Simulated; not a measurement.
NaTiO2 under changes of volume

One of the cells (10.613 Å³/atom); the others are scaled copies at fixed shape and fractional positions:

```
Ti Na O
1.0
     1.50659    0.86983    5.39905
    -1.50659    0.86983    5.39905
     0.00000   -1.73966    5.39905
Ti Na O
1 1 2
Direct
  0.50000 0.50000 0.50000
  0.00000 0.00000 0.00000
  0.23620 0.23620 0.23620
  0.76380 0.76380 0.76380
```

The cell comes from a database or a generator and needn't be the stable form of this composition.

```yaml
Program: an electronic-structure code
Functional: PBE
Potentials_or_basis: built-in PAW
Cutoff: "420 eV (not typed: the program's choice for these potentials)"
k_mesh: 10 × 10 × 10
Occupations: fermi-dirac, width 0.05 eV
Spin: no spin polarisation
```

```csv
volume (Å³/atom),energy over the lowest point (meV/atom),pressure (GPa),largest force (eV/Å)
9.976,29.54,13.5,0.824
10.188,14.59,9.2,0.599
10.401,5.05,5.4,0.392
10.613,0.32,1.9,0.200
10.825,0.00,-1.2,0.022
11.038,3.59,-4.0,0.143
11.250,?,?,?
```

Q: What does the run at 11.250 Å³/atom give?

A: Energy over the lowest point 10.71 meV/atom; pressure -6.6 GPa; largest force 0.296 eV/Å.

Worked out: A Birch-Murnaghan fit of order 3 (a polynomial in V^(-2/3)) to the other rows has its minimum at 10.74 Å³/atom with B0 = V·E''(V) = 156 GPa and B' = 4.4 at fixed shape and positions, which overstates the stiffness. It gives 10.69 meV/atom at 11.250 Å³/atom, against the run's 10.71, and -dE/dV = -6.6 GPa, against -6.6.

Energies are extrapolated to zero smearing.

Caveats: an odd number of electrons without spin polarisation forces a metal; a magnetic or distorted state may lie lower.

Cost: 7 timed runs behind this (PBE single point; inputs of 4 atoms) needed 4.3 to 6.5 s of wall time each (median 4.4 s), on one thread of Intel Xeon at 2.3 GHz. Launch command: `dft run input.yaml --threads 1 --pin off --max-ram 3584MiB --backend cpu --events-out ev --progress --plain --runs-dir out`. The hosts were shared, and the program was a development build.
